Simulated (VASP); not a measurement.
Set up this calculation in VASP 6.6.1, as the native input.

| Quantity | Value |
| --- | --- |
| Task | band structure |
| Functional | PBE |
| Potentials or basis | VASP PAW PBE potentials, release 64 (Ga_h, P_h) |
| Cutoff | 900 eV |
| k mesh | 8 × 8 × 4 |
| Occupations | fermi-dirac, width 0.05 eV |
| Spin | no spin polarisation |
| Further INCAR settings | ALGO = Fast; EDIFF = 1e-06 |

GaP:

```xyz
4
Lattice="3.8417 0.0000 0.0000 -1.9209 3.3270 0.0000 0.0000 0.0000 6.3329" Properties=species:S:1:pos:R:3 pbc="T T T"
Ga    0.0000    2.2180    0.0003
Ga    1.9209    1.1090    3.1668
P     0.0000    2.2180    2.3682
P     1.9209    1.1090    5.5346
```

Measurements of this composition are mostly on another form, of space group No. 216.

The input as run:

POSCAR

```
GaP
1.0
    3.8417188846      0.0000000000      0.0000000000
   -1.9208594423      3.3270261483      0.0000000000
    0.0000000000      0.0000000000      6.3329327300
Ga P
2 2
Direct
    0.3333333333      0.6666666667      0.0000544900
    0.6666666667      0.3333333333      0.5000544900
    0.3333333333      0.6666666667      0.3739455100
    0.6666666667      0.3333333333      0.8739455100
```

INCAR.step1

```
SYSTEM = GaP
PREC = Accurate ; ENCUT = 900
EDIFF = 1E-6 ; ISMEAR = -1
SIGMA = 0.05 ; LREAL = .FALSE.
LASPH = .TRUE. ; NELM = 80
ALGO = Fast ; ISIF = 2
LWAVE = .FALSE. ; LCHARG = .TRUE.
GGA = PE
```

KPOINTS.step1

```
Automatic mesh
0
G
  8 8 4
  0 0 0
```

INCAR.step2

```
SYSTEM = GaP
PREC = Accurate ; ENCUT = 900
EDIFF = 1E-6 ; ISMEAR = 0
SIGMA = 0.05 ; LREAL = .FALSE.
LASPH = .TRUE. ; NELM = 80
ALGO = Fast ; ISIF = 2
LWAVE = .FALSE. ; LCHARG = .FALSE.
GGA = PE ; ICHARG = 11
```

KPOINTS.step2

```
path GMKGALHA,LM,KH
20
line-mode
reciprocal
 0.0000000000  0.0000000000  0.0000000000  G
 0.5000000000  0.0000000000  0.0000000000  M

 0.5000000000  0.0000000000  0.0000000000  M
 0.3333333333  0.3333333333  0.0000000000  K

 0.3333333333  0.3333333333  0.0000000000  K
 0.0000000000  0.0000000000  0.0000000000  G

 0.0000000000  0.0000000000  0.0000000000  G
 0.0000000000  0.0000000000  0.5000000000  A

 0.0000000000  0.0000000000  0.5000000000  A
 0.5000000000  0.0000000000  0.5000000000  L

 0.5000000000  0.0000000000  0.5000000000  L
 0.3333333333  0.3333333333  0.5000000000  H

 0.3333333333  0.3333333333  0.5000000000  H
 0.0000000000  0.0000000000  0.5000000000  A

 0.5000000000  0.0000000000  0.5000000000  L
 0.5000000000  0.0000000000  0.0000000000  M

 0.3333333333  0.3333333333  0.0000000000  K
 0.3333333333  0.3333333333  0.5000000000  H
```

Potentials or basis: VASP PAW PBE potentials, release 64 (Ga_h, P_h).

Launch:

```console
$ cat potpaw_PBE.64/Ga_h/POTCAR potpaw_PBE.64/P_h/POTCAR > POTCAR
$ cp INCAR.step1 INCAR
$ cp KPOINTS.step1 KPOINTS
$ mpirun -np 1 vasp_std > vasp.out
$ cp INCAR.step2 INCAR
$ cp KPOINTS.step2 KPOINTS
$ mpirun -np 1 vasp_std > vasp.out
```

It gave:

```json
{
  "Band gap on the k mesh": "1.37 eV, direct",
  "Band gap along the path": "1.37 eV, direct"
}
```

Caveat: the log is that of the step along the path at fixed density, whose energy, stress, charges and moments have no meaning.

Wall time 12 min on 1 thread of Intel(R) Xeon(R) Platinum 8488C (Sapphire Rapids), on a shared host, peak memory 0.75 GiB.
